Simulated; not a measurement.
# Li3VO4, one structure, two calculations

Cell: a Materials Project structure (computed, not necessarily an observed phase).

Space group Pmn2_1 (No. 31); a = 6.2807, b = 5.4150, c = 4.9145 Å.

| site | Wyckoff | site symmetry | x | y | z |
| --- | --- | --- | --- | --- | --- |
| Li1 | 4b | 1 | 0.2471 | 0.6675 | 0.0099 |
| Li5 | 2a | m.. | 0.5000 | 0.1660 | 0.0116 |
| V | 2a | m.. | 0.0000 | 0.1694 | 0.0010 |
| O9 | 4b | 1 | 0.2261 | 0.3202 | 0.1111 |
| O10 | 2a | m.. | 0.0000 | 0.1724 | 0.6514 |
| O14 | 2a | m.. | 0.5000 | 0.1331 | 0.6098 |

One atom of each set is listed.

First run. Computed with an electronic-structure code: DFT, PBE, plane waves and PAW, scalar-relativistic, 420 eV cutoff, Γ-centred 4×4×5 k-points, Fermi–Dirac smearing 0.02 eV.

```csv
site,V_zz (10²¹ V/m²),η
Li1,-0.038,0.49
Li5,-0.060,0.45
V,1.18,0.03
O9,1.86,0.07
O10,2.03,0.21
O14,1.78,0.35
```

Second run. The same atoms and settings, except that the functional is r2SCAN and the cutoff is 500 eV.

Problem. What does the second run give?

Solution. 

| site | V_zz | η | change of V_zz |
| --- | --- | --- | --- |
| Li1 | -0.037 | 0.51 | 0.00 |
| Li5 | -0.061 | 0.48 | 0.00 |
| V | 1.22 | 0.03 | +0.04 |
| O9 | 2.19 | 0.04 | +0.33 |
| O10 | 2.38 | 0.20 | +0.35 |
| O14 | 2.12 | 0.30 | +0.34 |

The largest change of V_zz is on O10, from 2.03 to 2.38. In per cent, |V_zz| changes by +3 on V, +17 to +19 on O (all sites that start above 0.5).

With these PAW files V_zz is typically within 2 to 3 % of all-electron values, but misses above 10 % occur on Li.
For the second run: The largest force is 0.4 eV/Å, so the atoms aren't at the calculated equilibrium and relaxing them would move these values.

Of two timed runs behind this (inputs of 16 atoms), the shorter took 26 s of wall time and the longer 41 s, on one thread of Intel Xeon 6975P-C (Granite Rapids). Launch command: `dft run input.yaml --threads 1 --pin off --max-ram 2560MiB --backend cpu --events-out ev --progress --plain --runs-dir out`. The hosts were shared with other jobs. The program was a development build.
